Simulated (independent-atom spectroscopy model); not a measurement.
# V₂O₃: microprobe k-ratios

Material: V₂O₃, density 4.971 g/cm³ (from a cell in the Crystallography Open Database). Simulated microprobe data: single-scattering Monte Carlo (8000 tracks, Dirac elastic cross sections, Joy-Luo stopping), k-ratios against notional pure-element standards, absorption on the way out, no fluorescence or Coster-Kronig feeding. H to Be give no line. Absorption of lines under 1 keV comes from tables that are poor there, so their k-ratios are uncertain by tens of per cent; lines near an edge of the matrix are ill-defined too.

Beam 20 keV at normal incidence, take-off angle 40°.

```
line  mass share (%)  k-ratio  k / mass fraction  escaping fraction  mean depth (nm)
V Kα            68.0    0.635               0.93               0.97              530
O Kα            32.0   0.0474               0.15               0.07              660
```

Run: 0.96 s of CPU time on 1 thread of Intel(R) Xeon(R) Processor @ 2.60GHz (shared host), peak memory 0.87 GiB. The time includes the standards where they had not yet been cached.
